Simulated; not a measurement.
# ReB$_{2}$, a database entry at a rescaled volume

```xyz
6
Lattice="1.4703 2.5466 0.0000 -1.4703 2.5466 0.0000 0.0000 0.0000 7.5826" Properties=species:S:1:pos:R:3 pbc="T T T"
Re   -0.0001    1.6978    1.8957
Re   -0.0001    3.3954    5.6870
B    -0.0001    1.6978    4.1553
B    -0.0001    3.3954    0.3640
B    -0.0001    1.6978    7.2186
B     0.0000    3.3956    3.4273
```

Single point with PBE, no spin polarisation. Cutoff 420 eV, PAW datasets, 13×13×5 Γ-centred k mesh, cold filling (width 0.1314 eV).

(1) Metal or insulator?

(2) Is the cell too large or too small?

(3) Is it stable against the elements?

(4) How is the charge shared?

(5) Which atom feels the largest force, and which way?

Origin: a database entry at a rescaled volume. Caveats: atoms or cell far from equilibrium.

Results:

(1) It is a metal, with about 1.6 states/eV a cell as the mean within 0.25 eV of the Fermi level, mostly Re d (80 %) and B p (18 %).

(2) The pressure is -10.4 GPa (compression positive), so with the atoms held at these fractions the cell would first shrink. The principal stresses -14.0, -8.6, -8.6 GPa differ, so its shape would change too.

(3) -0.42 eV an atom against the elements' usual phases (free molecules for gases, crystals otherwise, with no correction for O₂ or N₂), so it is bound against them; other compounds may still compete. Relaxing would lower it.

(4) Bader charges in e: Re +0.53, B -0.26. In the mean Re gives up most and B takes most.

(5) The largest is on B4 (and as large on other atoms): 0.06 eV/Å, components (0.00, 0.00, -0.06). It makes 67° with the line to a nearest neighbour, B5 at 1.85 Å.

The run behind this (6 atoms in its input) took 68 s on one thread (processor not recorded). The program was a development build.
